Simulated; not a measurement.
The system is Cu3Pd.

```
Pd Cu
1.0
     3.69000    0.00000    0.00000
     0.00000    3.69000    0.00000
     0.00000    0.00000    3.69000
Pd Cu
1 3
Direct
  0.00000 0.00000 0.00000
  0.50000 0.50000 0.00000
  0.50000 0.00000 0.50000
  0.00000 0.50000 0.50000
```

Base run:

| Property | Result |
| --- | --- |
| Program | unnamed code |
| Functional | LDA |
| Potentials or basis | all-electron LAPW, scalar-relativistic |
| Cutoff | 269 eV (chosen from the basis error) |
| Basis error allowed | 0.002 eV/atom |
| k mesh | 7 × 7 × 7 |
| Occupations | fermi-dirac, width 0.05 eV |
| Spin | no spin polarisation |

Its results: pressure -10.6 GPa.

**Question.** The run is repeated on the same cell with these changes: functional from LDA to r2SCAN. What comes out?

**Answer.** Pressure -2.2 GPa.

Of two timed runs behind this (inputs of 4 atoms), the shorter needed 14 s of wall time and the longer 16 s, on 2 threads of Arm Neoverse V2. The hosts were shared with other jobs. The program was a development build.
